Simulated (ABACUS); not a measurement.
Runs of ABACUS 3.10.1 on SnS2 (Berndtite-2T). Symmetry: P-3m1, No. 164, trigonal system. Conventional cell: a = 3.639 Å, b = 3.639 Å, c = 5.868 Å, α = 90.00°, β = 90.00°, γ = 120.00°. Sn (site symmetry -3m) is surrounded by 6 S at 2.56 Å. S (site symmetry 3m) has 3 Sn at 2.56 Å as nearest neighbours. 

| task | level | potentials or basis | cell | k mesh | symmetry key | optimiser | force threshold | max steps | cell moves | gap on the mesh (eV) | pressure (GPa) | relaxed volume (Å³/atom) | largest force (eV/Å) |
| --- | --- | --- | --- | --- | --- | --- | --- | --- | --- | --- | --- | --- | --- |
| single point | PBE | PseudoDojo NC SR 0.5 PBE standard, plane waves | as given | 6 × 6 × 4 | 1 | - | - | - | - | (c) | 4.6 | - | 0.28 |
| single point | LDA | PseudoDojo NC SR 0.4.1 LDA standard, plane waves | as given | 6 × 6 × 4 | 1 | - | - | - | - | 1.26 | (a) | - | 0.02 |
| relaxation of cell and atoms | LDA | PseudoDojo NC SR 0.4.1 LDA standard, plane waves | relaxed | 6 × 6 × 4 | 1 | ASE BFGS | 0.02 eV/Å | 60 | yes | (b) | -0.1 | 21.71 | 0.01 |
| relaxation of cell and atoms | PBE | PseudoDojo NC SR 0.5 PBE standard, plane waves | relaxed | 6 × 6 × 4 | 1 | cg | 0.02 eV/Å | - | - | 1.52 | 0.0 | 25.17 | 0.02 |

Alike in all rows: no spin polarisation; cutoff (eV) 993; smearing fermi-dirac 0.05 eV.

Q: Estimate the missing entries.

A: (a) -0.5; (b) 1.09; (c) 1.45.

Caveats: spin-orbit coupling is left out, which moves the levels of the heavy elements; this functional lacks dispersion, which binds the layers, so the pressure and a relaxed spacing across them are unreliable (some runs); the volume moved by +12 % from the deposited cell, more than functionals usually miss (some runs).

A k mesh can miss the band edges, and the runs leave out spin-orbit coupling on Sn.

Wall time of the runs with 3 atoms in the input: LDA band structure, 15 s; PBE band structure, 18 s; LDA cell relaxation, 85 s; PBE cell relaxation, 4.5 min. They ran on 4 MPI ranks of Intel Xeon Platinum 8375C (Ice Lake) or Intel Xeon Platinum 8488C (Sapphire Rapids). Launch command of the longest: `OMP_NUM_THREADS=1 mpirun -np 4 abacus > log`. The times give a sense of scale, and aren't a controlled comparison. The hosts were shared, so the times are rough.
